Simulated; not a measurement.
The system is AlAs.

```
As Al
1.0
     0.00000    2.83040    2.83040
     2.83040    0.00000    2.83040
     2.83040    2.83040    0.00000
As Al
1 1
Cartesian
  4.2456 4.2456 4.2456
  0.0000 0.0000 0.0000
```

Program: an electronic-structure code. Alike in all runs: cell as given; basis error allowed 0.001 eV/atom.

Problem. Order these runs on this cell by their pressure, lowest first.
A. level RPBE; potentials or basis all-electron LAPW, scalar-relativistic; spin off; k mesh 8 × 8 × 8; cutoff (eV) 257; smearing gaussian 0.05 eV
B. level PBE; potentials or basis all-electron LAPW, scalar-relativistic; spin off; k mesh 8 × 8 × 8; cutoff (eV) 257; smearing gaussian 0.03 eV
C. level PBEsol; potentials or basis all-electron LAPW, scalar-relativistic; spin off; k mesh 8 × 8 × 8; cutoff (eV) 258; smearing fermi-dirac 0.05 eV
D. level LDA; potentials or basis all-electron LAPW, relativistic spinors; spin SOC, no magnetisation; k mesh 6 × 6 × 6; cutoff (eV) 258; smearing fermi-dirac 0.05 eV

Solution. D (-1.2 GPa), C (0.5 GPa), B (2.6 GPa), A (4.2 GPa).

Run times: 4 timed runs behind this (inputs of 2 atoms) needed 18 s to 1.7 min of wall time each, on one thread of Intel Xeon at 2.5 GHz (Skylake/Cascade Lake). The hosts were shared, and the program was a development build.
